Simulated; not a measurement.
# Response of YbS to small distortions

```xyz
2
Lattice="0.0000 2.8385 2.8385 2.8385 0.0000 2.8385 2.8385 2.8385 0.0000" Properties=species:S:1:pos:R:3 pbc="T T T"
Yb    2.8385    2.8385    2.8385
S     0.0000    0.0000    0.0000
```

Atom numbers follow the list: Yb1, S2.

The conventional cell has a = 5.677 Å, b = 5.677 Å, c = 5.677 Å, α = 90.00°, β = 90.00°, γ = 90.00°. Around Yb (atom 1) lie 6 S at 2.84 Å. S (atom 2) is surrounded by 6 Yb at 2.84 Å.

The geometry is COD entry 1538573, unchecked; take it as a test cell.

Semilocal functionals without a Hubbard term describe localised f shells poorly; where the shell is localised, the real material differs.

No spin–orbit coupling, which matters for the heavy atoms here.

All numbers below come from DFT, PBE, all-electron LAPW, scalar-relativistic.

Settings: a Γ-centred 10×10×10 k mesh, Fermi–Dirac smearing of 0.08 eV, basis error target 0.25 meV/atom, no spin polarisation.

The unchanged cell is at -2.78 GPa.

In a metal, stresses and small energies carry noise from the k mesh.

x, y and z are the Cartesian axes of the cell as listed; fractional coordinates follow a strain, and an engineering shear is twice the off-diagonal strain component.

(1) With this change (z strained by +2 % at fixed volume), what becomes of the energy and stress?

(2) With this change (z strained by -1.5 % at fixed volume), what becomes of the energy and stress?

(3) With this change (atom 2 (S) moved by (0.1414, 0.1414, 0.0000) Å), what becomes of the energy and stress and forces?

(4) What force constant does this one finite step give for S2 along its displacement (all its periodic images move with it)?

## Answers

(1) Energy change +5 meV/atom; stress change (xx, yy, zz, yz, xz, xy) 1.23, 1.23, -2.06, 0.00, 0.00, 0.00 GPa, compression positive.

(2) Energy change +3 meV/atom; stress change (xx, yy, zz, yz, xz, xy) -0.85, -0.85, 1.94, 0.00, 0.00, 0.00 GPa, compression positive.

(3) Energy change +38 meV/atom; stress change (xx, yy, zz, yz, xz, xy) 1.65, 1.65, -0.07, 0.00, 0.00, -0.31 GPa, compression positive; change of the force on S2 (-0.538, -0.538, 0.000) eV/Å.

(4) k = −ΔF·u/|u|² = 3.80 eV/Å², so the force pulls the atom back.

Cost: 4 timed runs behind this (inputs of 2 atoms) took 25 to 67 s of wall time each, on one thread (processor not recorded). The program was a development build.
